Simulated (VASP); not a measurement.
Crystal: MgO2.

```
Mg O
1.0
     4.82861    0.00000    0.00000
     0.00000    4.82861    0.00000
     0.00000    0.00000    4.82861
Mg O
4 8
Direct
  0.00000 0.00000 0.00000
  0.50000 0.00000 0.50000
  0.50000 0.50000 0.00000
  0.00000 0.50000 0.50000
  0.58942 0.91058 0.08942
  0.91058 0.08942 0.58942
  0.08942 0.58942 0.91058
  0.41058 0.41058 0.41058
  0.58942 0.58942 0.58942
  0.91058 0.41058 0.08942
  0.08942 0.91058 0.41058
  0.41058 0.08942 0.91058
```

The cell is a database's computed one.

| Property | Result |
| --- | --- |
| Program | VASP 6.6.1 |
| Task | relaxation of cell and atoms |
| Functional | PBE |
| Potentials or basis | VASP PAW PBE potentials, release 64 (Mg_GW, O_GW) |
| Cutoff | 630 eV |
| k mesh | 6 × 6 × 6 |
| Occupations | fermi-dirac, width 0.05 eV |
| Spin | no spin polarisation |

At the start: pressure 4.8 GPa; volume 9.38 Å³/atom.

Q: Where does the relaxation end?

A: Over 5 steps the energy falls by 4.6 meV/atom and the volume is 9.71 Å³/atom (+3.4 %); space group Pa-3 (No. 205, to 0.05 Å).

Step by step:
| step | energy change (eV) | largest force (eV/Å) | pressure (GPa) | volume (Å³) |
| --- | --- | --- | --- | --- |
| 1 | 0.0000 | 0.0005 | 4.76 | 112.58 |
| 2 | -0.0482 | 0.2512 | -1.13 | 117.19 |
| 3 | -0.0518 | 0.1990 | 0.00 | 116.19 |
| 4 | -0.0527 | 0.1824 | 0.05 | 116.70 |
| 5 | -0.0558 | 0.0001 | 0.03 | 116.46 |

Final structure:
```
Mg O
1.0
     4.88345    0.00000    0.00000
     0.00000    4.88345    0.00000
     0.00000    0.00000    4.88345
Mg O
4 8
Cartesian
  0.0000 0.0000 0.0000
  2.4417 0.0000 2.4417
  2.4417 2.4417 0.0000
  0.0000 2.4417 2.4417
  2.8756 4.4496 0.4338
  4.4496 0.4338 2.8756
  0.4338 2.8756 4.4496
  2.0079 2.0079 2.0079
  2.8756 2.8756 2.8756
  4.4496 2.0079 0.4338
  0.4338 4.4496 2.0079
  2.0079 0.4338 4.4496
```

Cost: the PBE cell relaxation behind this (12 atoms in its input) took 9.1 min (wall time) on one MPI rank of Intel Xeon Platinum 8259CL (Skylake/Cascade Lake). Command: `mpirun -np 1 vasp_std > vasp.out`. The host was shared with other jobs, which can slow a run.
